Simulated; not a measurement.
# HfTe2 under changes of volume

One of the cells (32.358 Å³/atom); the others are scaled copies at fixed shape and fractional positions:

```
CELL_PARAMETERS angstrom
3.99240 0.00000 0.00000
-1.99620 3.45752 0.00000
0.00000 0.00000 7.03236
ATOMIC_POSITIONS crystal
Hf 0.00000 0.00000 0.00000
Te 0.66667 0.33333 0.75270
Te 0.33333 0.66667 0.24730
```

The cell is a database's computed one.

- Program: an electronic-structure code
- Functional: PBE
- Potentials or basis: built-in PAW
- Cutoff: 420 eV (not typed: the program's choice for these potentials)
- k mesh: 8 × 8 × 4
- Occupations: fermi-dirac, width 0.05 eV
- Spin: no spin polarisation

```csv
volume (Å³/atom),energy over the lowest point (meV/atom),pressure (GPa),largest force (eV/Å)
30.416,33.18,4.9,0.921
31.063,16.43,3.4,0.671
31.711,5.68,2.0,0.439
32.358,0.38,0.7,0.222
33.005,0.00,-0.5,0.020
33.652,?,?,?
34.299,12.08,-2.4,0.347
```

Problem. What does the run at 33.652 Å³/atom give?

Solution. Energy over the lowest point 4.06 meV/atom; pressure -1.5 GPa; largest force 0.169 eV/Å.

Worked out: A Birch-Murnaghan fit of order 3 (a polynomial in V^(-2/3)) to the other rows has its minimum at 32.73 Å³/atom with B0 = V·E''(V) = 58 GPa and B' = 4.1 at fixed shape and positions, which overstates the stiffness. It gives 4.04 meV/atom at 33.652 Å³/atom, against the run's 4.06, and -dE/dV = -1.5 GPa, against -1.5.

Energies are extrapolated to zero smearing.

Caveats: this functional lacks dispersion, which binds the layers, so the pressure and a relaxed spacing across them are unreliable.

Cost: 7 timed runs behind this (PBE single point; inputs of 3 atoms) took 4.5 to 8.4 s of wall time each (median 6.4 s), on one thread of Intel Xeon at 2.3 GHz. Launch command: `dft run input.yaml --threads 1 --pin off --max-ram 3584MiB --backend cpu --events-out ev --progress --plain --runs-dir out`. The hosts were shared with other jobs. The program was a development build.
